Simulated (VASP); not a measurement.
Write the native input for VASP 6.6.1 that does the following.

* Task: single point
* Functional: PBE
* Potentials or basis: VASP PAW PBE potentials, release 64 (Al, Cu)
* Cutoff: 520 eV
* k mesh: 9 × 9 × 9
* Occupations: gaussian, width 0.1 eV
* Spin: no spin polarisation
* Dipole correction: no
* Further INCAR settings: ALGO = Normal; EDIFF = 1e-06; NBANDS = 18

The structure of Al3Cu lies in POSCAR:

```
Al3Cu
1.0
    4.0328107412      0.0392415100      0.0392415100
    0.0392415100      4.0328107412      0.0392415100
    0.0392415100      0.0392415100      4.0328107412
Al Cu
3 1
Direct
    0.0366069260      0.4826107311      0.4826107311
    0.4826107311      0.0366069260      0.4826107311
    0.4826107311      0.4826107311      0.0366069260
   -0.0018283882     -0.0018283882     -0.0018283882
```

The cell comes from a database or a generator and needn't be the stable form of this composition.

The cell isn't the ideal one: strained and moved within a subgroup.

One way to write it, as run:

INCAR

```
PREC = Accurate
ENCUT = 520
EDIFF = 1E-6
ISMEAR = 0
SIGMA = 0.1
LREAL = F
LASPH = T
NELM = 100
ALGO = Normal
ISIF = 2
LWAVE = F
LCHARG = T
GGA = PE
LELF = T
LVHAR = T
NBANDS = 18
```

KPOINTS

```
regular mesh
0
Gamma
  9 9 9
```

Potentials or basis: VASP PAW PBE potentials, release 64 (Al, Cu).

The run is started by

```sh
$ cat potpaw_PBE.64/Al/POTCAR potpaw_PBE.64/Cu/POTCAR > POTCAR
$ mpirun -np 1 vasp_std > vasp.out
```

Results of the run:

* Pressure: -2.8 GPa
* Largest force: 1.926 eV/Å
* Band gap on the k mesh: none (metal or under the smearing width)

Caveat: forces of over 1 eV/Å show positions far from the minimum, so gaps and moduli don't describe the material at rest.

It took 40 s on 1 thread of Intel(R) Xeon(R) 6975P-C (Granite Rapids), with other jobs on the host, peak memory 0.23 GiB.
